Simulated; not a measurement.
Runs of the program on NbRu. It takes space group Pm-3m (No. 221, cubic). Conventional cell: a = 3.184 Å, b = 3.184 Å, c = 3.184 Å, α = 90.00°, β = 90.00°, γ = 90.00°. Around Ru (site symmetry m-3m) lie 8 Nb at 2.76 Å. Nb (site symmetry m-3m) is surrounded by 8 Ru at 2.76 Å.

| task | level | potentials or basis | spin | U | k mesh | cutoff (eV) | smearing | basis error allowed | gap on the mesh (eV) | pressure (GPa) | V0 of scaled cells (Å³/atom) | B0 (GPa) |
| --- | --- | --- | --- | --- | --- | --- | --- | --- | --- | --- | --- | --- |
| band structure | r2SCAN | all-electron LAPW, scalar-relativistic | off | - | 8 × 8 × 8 | 247 | fermi-dirac 0.05 eV | 0.001 eV/atom | - | -5.2 | - | - |
| density of states | PBEsol+U | all-electron LAPW, scalar-relativistic | off | Nb d U = 6.2 eV, Ru d U = 7 eV | 8 × 8 × 8 | 247 | gaussian 0.05 eV | 0.001 eV/atom | none | -4.1 | - | - |
| equation of state | r2SCAN | all-electron LAPW, scalar-relativistic | off | - | 8 × 8 × 8 | - | fermi-dirac 0.05 eV | 0.001 eV/atom | - | - | 15.78 | 245 |
| band structure | PBEsol | all-electron LAPW, non-relativistic | off | - | 8 × 8 × 8 | 248 | fermi-dirac 0.05 eV | 0.001 eV/atom | - | (a) | - | - |
| equation of state | PBEsol | all-electron LAPW, scalar-relativistic | off | - | 8 × 8 × 8 | - | fermi-dirac 0.05 eV | 0.0005 eV/atom | - | - | 15.48 | (b) |
| band structure | PBEsol | all-electron LAPW, scalar-relativistic | off | - | 8 × 8 × 8 | 247 | fermi-dirac 0.05 eV | 0.001 eV/atom | - | -9.6 | - | - |
| band structure | LDA | all-electron LAPW, scalar-relativistic | off | - | 8 × 8 × 8 | 247 | fermi-dirac 0.05 eV | 0.001 eV/atom | - | -14.1 | - | - |
| single point | LDA | all-electron LAPW, scalar-relativistic | off | - | 8 × 8 × 8 | 247 | gaussian 0.05 eV | 0.001 eV/atom | none | -14.3 | - | - |
| band structure | PBEsol | all-electron PAW datasets made for the crystal | off | - | 8 × 8 × 8 | 260 | fermi-dirac 0.05 eV | - | - | -9.6 | - | - |
| band structure | PBEsol | all-electron LAPW, inner shells corrected to Dirac's equation | off | - | 8 × 8 × 8 | 247 | fermi-dirac 0.05 eV | 0.001 eV/atom | - | -9.6 | - | - |
| equation of state | PBEsol | all-electron LAPW, scalar-relativistic | non-collinear, ferromagnetic start | - | 6 × 6 × 6 | - | fermi-dirac 0.05 eV | 0.0005 eV/atom | - | - | 15.51 | 257 |

Alike in all rows: cell as given.

Q: Fill in the values left out.

A: (a) -5.7; (b) 252.

Caveats: U is the effective U less J, on atomic orbitals that reach past the spheres (some runs); U without spin polarisation on a metal has little footing (some runs); the U is typed as a test and isn't derived for this compound (some runs); relativity is left out, which matters for the heavier elements (some runs).

A k mesh can miss the band edges, and the runs leave out spin-orbit coupling on Nb, Ru.

A gap of «none» marks a metal or a gap under the smearing width.

Not every run made on this cell is shown here.

Time and hardware: 11 timed runs behind this (inputs of 2 atoms) needed 8.2 s to 8.9 min of wall time each (median 20 s), on one thread of various Arm Neoverse and Intel Xeon processors. Of these: PBEsol band structure (4 runs), 8.2 to 18 s each; LDA band structure, 18 s; LDA single point, 20 s; r2SCAN band structure, 24 s; r2SCAN equation of state, 4.4 min; PBEsol equation of state (2 runs), 1.7 to 8.9 min each. This isn't a like-for-like benchmark. The hosts were shared with other jobs. The program was a development build.
